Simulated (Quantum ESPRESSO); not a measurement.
**GeS under changes of volume**

One of the cells (20.535 Å³/atom); the others are scaled copies at fixed shape and fractional positions:

```
CELL_PARAMETERS angstrom
10.48100 0.00000 0.00000
0.00000 3.64600 0.00000
0.00000 0.00000 4.29900
ATOMIC_POSITIONS crystal
Ge 0.87790 0.75000 0.87230
Ge 0.62210 0.25000 0.37230
Ge 0.37790 0.75000 0.62770
Ge 0.12210 0.25000 0.12770
S 0.15050 0.75000 0.49770
S 0.34950 0.25000 0.99770
S 0.65050 0.75000 0.00230
S 0.84950 0.25000 0.50230
```

```yaml
Program: Quantum ESPRESSO 7.5
Functional: PBE
Potentials_or_basis: SSSP 1.3 efficiency PBE
Cutoff: 748 eV
Density_cutoff: 5987 eV
k_mesh: 3 × 7 × 6
Occupations: fermi-dirac, width 0.05 eV
Spin: no spin polarisation
```

| volume (Å³/atom) | energy over the lowest point (meV/atom) | pressure (GPa) | gap on the mesh (eV) |
| --- | --- | --- | --- |
| 19.303 | ? | ? | ? |
| 19.714 | 25.61 | 5.4 | 1.03 |
| 20.124 | 13.74 | 3.9 | 1.08 |
| 20.535 | 5.76 | 2.4 | 1.13 |
| 20.946 | 1.28 | 1.1 | 1.17 |
| 21.357 | 0.00 | -0.1 | 1.21 |
| 21.767 | 1.60 | -1.2 | 1.24 |

Problem. What does the run at 19.303 Å³/atom give?

Solution. Energy over the lowest point 41.77 meV/atom; pressure 7.2 GPa; gap on the mesh 0.97 eV.

Worked out: A Birch-Murnaghan fit of order 3 (a polynomial in V^(-2/3)) to the other rows has its minimum at 21.33 Å³/atom with B0 = V·E''(V) = 59 GPa and B' = 4.2 at fixed shape and positions, which overstates the stiffness. It gives 41.81 meV/atom at 19.303 Å³/atom, against the run's 41.77, and -dE/dV = 7.2 GPa, against 7.2. A straight line through the other rows of the gap, of slope 2.14 eV per unit of ln V, extrapolates to 0.99 eV, against the run's 0.97.

Energies are extrapolated to zero smearing.

Caveats: an odd mesh through Γ misses points on the zone boundary, where band edges often lie. Spin-orbit coupling on Ge is left out.

Cost: 7 timed runs behind this (PBE single point; inputs of 8 atoms) took 96 s to 2.2 min of wall time each (median 1.9 min), on 2 MPI ranks of Intel Xeon 6975P-C (Granite Rapids). Launch command: `OMP_NUM_THREADS=1 mpirun -n 2 pw.x -nk 2 -in pw.in > pw.out`. The hosts were shared with other jobs.
